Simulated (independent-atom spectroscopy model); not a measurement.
Data sheet for Ag₂HgI₄ from an independent-atom model

Density 6.021 g/cm³ (from a cell in the Crystallography Open Database); formula mass 924 g/mol; mass fractions Ag 23.4 %, Hg 21.7 %, I 54.9 %.

**Neutron scattering length density.** Calculated from tabulated bound coherent scattering lengths (real part) and cross sections, with absorption scaled as 1/v; nuclear scattering only.

Wavelength 1.54 Å.

* Scattering length density: 1.79 × 10⁻⁶ Å⁻²
* Critical q: 0.00948 Å⁻¹
* Absorption coefficient: 1.76 cm⁻¹
* Incoherent coefficient: 0.0353 cm⁻¹
* N × coherent cross section (no crystal structure): 0.169 cm⁻¹
* 1/e length, absorption and incoherent: 5.57 mm
* X-ray scattering length density at Cu Kα (rₑNΣf₁, Henke): 42.2 × 10⁻⁶ Å⁻²

**Ion backscattering.** Calculated for a thin film: kinematic factor at the mean atomic weight, Rutherford cross section in the laboratory frame with L'Ecuyer screening, area = atoms × cross section. Energy loss, isotope splitting and nuclear resonances are left out, resolution is ideal, and atoms about as light as the ion give no peak.

Conditions: 3 MeV ⁷Li ions, scattering angle 160°.

| energy (keV) | assignment | relative intensity | kinematic factor | cross section (b/sr) |
| --- | --- | --- | --- | --- |
| 2330 | Ag | 39.3 | 0.7767 | 2.99 |
| 2420 | I | 100.0 | 0.8068 | 3.81 |
| 2619 | Hg | 56.7 | 0.8731 | 8.64 |
